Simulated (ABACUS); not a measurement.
# GeSe (Fm-3m) in ABACUS: notebook, part 2 of 2

ABACUS 3.10.1. Earlier steps stand in the parts before.

**3. Single point, PBE (atoms moved at random, drawn with an rms of 0.05 Å)**

INPUT reads:

```
INPUT_PARAMETERS
suffix              GeSe
calculation         scf
basis_type          lcao
pseudo_dir          ./
orbital_dir         ./
symmetry            1
dft_functional      pbe
ecutwfc             100
pseudo_rcut         10
nspin               1
nbands              19
ks_solver           genelpa
smearing_method     fd
smearing_sigma      0.00367493
scf_thr             1e-07
scf_nmax            100
mixing_type         broyden
mixing_beta         0.7
cal_force           1
cal_stress          1
out_mul             1
```

STRU reads:

```
ATOMIC_SPECIES
Se 78.9710 Se.upf
Ge 72.6300 Ge.upf

NUMERICAL_ORBITAL
Se_confined-atom_7au_2s2p2d.orb
Ge_confined-atom_7au_2s2p2d.orb

LATTICE_CONSTANT
1.8897261246

LATTICE_VECTORS
0.0000000000 2.8084536552 2.8084536552
2.8084536552 0.0000000000 2.8084536552
2.8084536552 2.8084536552 0.0000000000

ATOMIC_POSITIONS
Direct

Se
0.0
1
0.5097740000 0.4811910000 0.5041580000 1 1 1

Ge
0.0
1
-0.0205410000 0.0114870000 -0.0035740000 1 1 1
```

KPT reads:

```
K_POINTS
0
Gamma
8 8 8 0 0 0
```

Potentials or basis: PseudoDojo NC SR 0.4.1 PBE standard, DZP LCAO (the cutoffs set its grid).

Started as:

```sh
> OMP_NUM_THREADS=1 mpirun -np 4 abacus > log
```

running log:

```text
ABACUS v3.10.1

               Atomic-orbital Based Ab-initio Computation at UStc

 ------------------------------------------------------------------------------------

 READING GENERAL INFORMATION
                           global_out_dir = OUT.GeSe/
                           global_in_card = INPUT
                               pseudo_dir = ./
[... 8 lines left out ...]

 READING ATOM TYPE 1
                               atom label = Se
                      L=0, number of zeta = 2
                      L=1, number of zeta = 2
                      L=2, number of zeta = 2
             number of atom for this type = 1

 READING ATOM TYPE 2
                               atom label = Ge
                      L=0, number of zeta = 2
                      L=1, number of zeta = 2
                      L=2, number of zeta = 2
             number of atom for this type = 1

                        TOTAL ATOM NUMBER = 2
DIRECT COORDINATES
    atom                   x                   y                   z     mag                  vx                  vy                  vz
taud_Se1            0.5097740000        0.4811910000        0.5041580000  0.0000        0.0000000000        0.0000000000        0.0000000000
taud_Ge1            0.9794590000        0.0114870000        0.9964260000  0.0000        0.0000000000        0.0000000000        0.0000000000

                          Volume (Bohr^3) = 298.971
                             Volume (A^3) = 44.3028

 Lattice vectors: (Cartesian coordinate: in unit of a_0)
                   +0            +2.80845            +2.80845
             +2.80845                  +0            +2.80845
             +2.80845            +2.80845                  +0
 Reciprocal vectors: (Cartesian coordinate: in unit of 2 pi/a_0)
            -0.178034           +0.178034           +0.178034
            +0.178034           -0.178034           +0.178034
            +0.178034           +0.178034           -0.178034
 The esolver type has been set to : ksdft_lcao

                PAO radial cut off (Bohr) = 10

 Read in pseudopotential file is Se.upf
                     pseudopotential type = NC
          exchange-correlation functional = PBE
                 nonlocal core correction = 1
                        valence electrons = 16
                                     lmax = 2
                           number of zeta = 3
[... 7 lines left out ...]
                PAO radial cut off (Bohr) = 10

 Read in pseudopotential file is Ge.upf
                     pseudopotential type = NC
          exchange-correlation functional = PBE
                 nonlocal core correction = 1
                        valence electrons = 14
                                     lmax = 2
                           number of zeta = 3
[... 5 lines left out ...]
                           L of projector = 2
                           L of projector = 2
     initial pseudo atomic orbital number = 18

 SETUP THE ELECTRONS NUMBER
            electron number of element Se = 16
      total electron number of element Se = 16
            electron number of element Ge = 14
      total electron number of element Ge = 14
            AUTOSET number of electrons:  = 30
                           occupied bands = 15
                                   NLOCAL = 36
                                   NBANDS = 19
                                   NBANDS = 19
                                   NLOCAL = 36

%%%%%%%%%%%%%%%%%%%%%%%%%%%%%%%%%%%%%%%%%%%%%%%%%%%%%%%%%%%%%%%%%%%%%%%%%%%%%%%%%%%%%%%%%%%%%%%%%%%%%%%%%%
 Warning: the number of valence electrons in pseudopotential > 6 for Se: [Ar] 3d10 4s2 4p4
 Warning: the number of valence electrons in pseudopotential > 4 for Ge: [Ar] 3d10 4s2 4p2
 Pseudopotentials with additional electrons can yield (more) accurate outcomes, but may be less efficient.
[... 110 lines left out ...]
      29 -0.12500000  0.37500000  0.00000000  0.0039      31
      30  0.00000000  0.50000000  0.00000000  0.0020      32
[... 230 further k points ...]

                               nkstot now = 260
[... K-POINTS DIRECT COORDINATES: 260 rows ...]

           k-point number in this process = 260
       minimum distributed K point number = 260
[... stars of the k points ...]

[... K-POINTS CARTESIAN COORDINATES: 260 rows ...]

[... K-POINTS DIRECT COORDINATES: 260 rows ...]

 SETUP PLANE WAVES FOR WAVE FUNCTIONS
     energy cutoff for wavefunc (unit:Ry) = 100
              fft grid for wave functions = [ 48, 48, 48 ]
                    number of plane waves = 6375
                         number of sticks = 451

 PARALLEL PW FOR WAVE FUNCTIONS
     PROC   COLUMNS(POT)             PW
        1            112           1593
        2            113           1594
        3            113           1594
        4            113           1594
 --------------- sum -------------------
        4            451           6375

 SET NONLOCAL PSEUDOPOTENTIAL PROJECTORS
[... 6 lines left out ...]

 SETUP SEARCHING RADIUS FOR PROGRAM TO SEARCH ADJACENT ATOMS
                  longest orb rcut (Bohr) = 7
   longest nonlocal projector rcut (Bohr) = 1.94
                     search radius (Bohr) = 17.9
              searching radius is (Bohr)) = 17.9
         searching radius unit is (Bohr)) = 1.89
                         PeriodicBoundary = 1
                        Radius(unit:lat0) = 9.46
                                   glayer = [ 4, 4, 4 ]
                             glayer_minus = [ 3, 3, 3 ]

Find the coordinate range of the input atom(unit:lat0).
                                  min_tau = [ -14.1, -14, -14.1 ]
                                  max_tau = [ 19.7, 22.4, 19.6 ]
                                BoxNumber = [ 7, 7, 7 ]

 SETUP EXTENDED REAL SPACE GRID FOR GRID INTEGRATION
                          real space grid = [ 48, 48, 48 ]
                 big cell numbers in grid = [ 12, 12, 12 ]
             meshcell numbers in big cell = [ 4, 4, 4 ]
                        extended fft grid = [ 14, 14, 14 ]
                dimension of extened grid = [ 41, 41, 41 ]
                            UnitCellTotal = 125
              Atom number in sub-FFT-grid = 2
    Local orbitals number in sub-FFT-grid = 36
                                ParaV.nnr = 15066
                                 init_chg = atomic

 LCAO ALGORITHM --------------- ION=   1  ELEC=   1--------------------------------

 Density error is 0.0249144425716
----------------------------------------------------------
     Energy           Rydberg                 eV
----------------------------------------------------------
 E_KohnSham     -421.1256067042      -5729.7078248843
 E_Harris       -420.5033556224      -5721.2416645851
 E_Fermi        0.7816285147         10.6346015191
----------------------------------------------------------
[... 80 lines left out ...]
 Density error is 1.91339017912e-08
----------------------------------------------------------
     Energy           Rydberg                 eV
----------------------------------------------------------
 E_KohnSham     -421.1333711401      -5729.8134654545
 E_KS(sigma->0) -421.1333569321      -5729.8132721438
 E_Harris       -421.1333716603      -5729.8134725315
 E_band         -35.2543431525       -479.6599461207
 E_one_elec     -203.8987094345      -2774.1842631555
 E_Hartree      115.8496699059       1576.2156221388
 E_xc           -92.0233263097       -1252.0415867249
 E_Ewald        -241.0609768857      -3279.8028510915
 E_entropy(-TS) -0.0000284161        -0.0003866214
 E_descf        0.0000000000         0.0000000000
 E_exx          0.0000000000         0.0000000000
 E_Fermi        0.7872576736         10.7111901550
----------------------------------------------------------

 charge density convergence is achieved
 final etot is -5729.8134655 eV
 EFERMI = 10.711190155 eV

 STATE ENERGY(eV) AND OCCUPATIONS    NSPIN == 1
 1/260 kpoint (Cartesian) = 0.0000 0.0000 0.0000 (1259 pws)
       1       -37.5668     0.00390625
       2       -37.5642     0.00390625
       3       -37.5623     0.00390625
       4       -37.5586     0.00390625
       5       -37.5565     0.00390625
       6       -14.6693     0.00390625
[... 104 lines left out ...]
       6       -14.6697     0.00781250
[... 11 lines left out ...]
      18        13.9878    2.70561e-31
      19        17.0251    1.12449e-57

[... levels at 254 further k points ...]

 correction force for each atom along direction 1 is 1.24946e-06
 correction force for each atom along direction 2 is 1.62321e-06
 correction force for each atom along direction 3 is -2.72841e-06
------------------------------------------------------------------------------------------
 TOTAL-FORCE (eV/Angstrom)
------------------------------------------------------------------------------------------
                       Se1        -0.0226685912         0.0412715253         0.0000245637
                       Ge1         0.0226685912        -0.0412715253        -0.0000245637
------------------------------------------------------------------------------------------

----------------------------------------------------------------
 TOTAL-STRESS (KBAR)
----------------------------------------------------------------
        24.3780866586        -2.0921301393        -0.0025018874
        -2.0921301393        26.9340816299         0.0022709415
        -0.0025018874         0.0022709415        23.0459557891
----------------------------------------------------------------
 TOTAL-PRESSURE: 24.786041 KBAR

 --------------------------------------------
 !FINAL_ETOT_IS -5729.8134654544592195 eV
 --------------------------------------------
```

Hardware: 4 MPI ranks of AMD EPYC 7B13 (Zen 3), shared host.

Results:

```yaml
Free_energy: -5729.8135 eV
Pressure: 2.5 GPa
Largest_force: 0.047 eV/Å
Band_gap_on_the_k_mesh: 0.15 eV, direct
Mulliken_charges: Se -0.18; Ge +0.18 e
```

Forces in eV/Å, atoms in the order of the input:
```
Se  -0.023  0.041  0.000
Ge   0.023 -0.041  0.000
```

Stress tensor (GPa, compression positive):
```
 2.44 -0.21  0.00
-0.21  2.69  0.00
 0.00  0.00  2.30
```

Caveat: the atomic orbitals were generated for these runs and aren't a published set; Mulliken charges move with the basis; the basis of atomic orbitals isn't converged, which shifts pressures, moduli and gaps.
